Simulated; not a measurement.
The system is NaBi.

```
Bi Na
1.0
     3.40520    0.00000    0.00000
     0.00000    3.40520    0.00000
     0.00000    0.00000    4.86714
Bi Na
1 1
Cartesian
  0.0000 0.0000 0.0000
  1.7026 1.7026 2.4336
```

The cell is a database's computed one.

```yaml
Program: an electronic-structure code
Task: relaxation of cell and atoms
Functional: PBE
Dispersion: D3(BJ)
Potentials_or_basis: all-electron LAPW, scalar-relativistic
Basis_error_allowed: 0.001 eV/atom
k_mesh: 8 × 8 × 6
Occupations: fermi-dirac, width 0.05 eV
Spin: no spin polarisation
```

At the start: volume 28.22 Å³/atom.

**Question.** How do energy, volume and symmetry change on relaxing?

**Answer.** Over 5 steps the energy falls by 4.3 meV/atom and the volume is 27.15 Å³/atom (-3.8 %); space group P4/mmm (No. 123, to 0.05 Å).

The path:
```tsv
step	energy change (eV)	largest force (eV/Å)	volume (Å³)
1	0.0000	0.0000	56.44
2	-0.0075	0.0000	54.91
3	-0.0085	0.0000	54.27
4	-0.0086	0.0000	54.30
5	-0.0086	0.0000	54.30
```

Final structure:
```
CELL_PARAMETERS angstrom
3.38090 0.00000 0.00000
0.00000 3.38090 0.00000
0.00000 0.00000 4.75046
ATOMIC_POSITIONS crystal
Bi 0.00000 0.00000 0.00000
Na 0.50000 0.50000 0.50000
```

The PBE+D3(BJ) cell relaxation behind this (2 atoms in its input) took 88 s on one thread of Intel Xeon at 2.5 GHz (Skylake/Cascade Lake), with a peak memory of 0.4 GiB. The command was `dft run input.yaml --threads 1 --pin off --max-ram 3072MiB --backend cpu --events-out ev --progress --plain --runs-dir out`. The host was shared, and the program was a development build.
